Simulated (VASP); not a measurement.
Wanted: the native input for a VASP 6.6.1 run.

```
Task                   : single point
Functional             : PBEsol
Potentials or basis    : VASP PAW PBE potentials, release 64 (Li_sv, S)
Cutoff                 : 520 eV
k mesh                 : 8 × 8 × 8
Occupations            : gaussian, width 0.05 eV
Spin                   : no spin polarisation
Dipole correction      : no
Further INCAR settings : ALGO = Normal; EDIFF = 1e-07; NBANDS = 13
```

The structure of Li2S lies in POSCAR:

```
Li2S
1.0
    0.0000000000      3.2036679575      2.2649932459
    3.2036679575      0.0000000000      2.2649932459
    3.2036679575      3.2036679575      0.0000000000
Li S
2 1
Direct
    0.2500000000      0.2500000000      0.2500000000
    0.7500000000      0.7500000000      0.7500000000
    0.0000000000      0.0000000000      0.0000000000
```

The input as run:

INCAR

```
SYSTEM = Li2S
PREC = Accurate
ENCUT = 520
EDIFF = 1E-7
ISMEAR = 0
SIGMA = 0.05
LREAL = .False.
LASPH = .True.
NELM = 60
ALGO = Normal
ISIF = 2
LWAVE = .False.
LCHARG = .False.
GGA = PS
NBANDS = 13
```

KPOINTS

```
regular mesh
0
Gamma
  8 8 8
  0 0 0
```

Potentials or basis: VASP PAW PBE potentials, release 64 (Li_sv, S).

Run with:

```sh
$ cat potpaw_PBE.64/Li_sv/POTCAR potpaw_PBE.64/S/POTCAR > POTCAR
$ mpirun -np 1 vasp_std > vasp.out
```

It gave:

- Band gap on the k mesh: 2.33 eV, indirect (least direct gap 3.48 eV)

It took 18 s on 1 thread of Intel(R) Xeon(R) 6975P-C (Granite Rapids), on a shared host, peak memory 0.18 GiB.
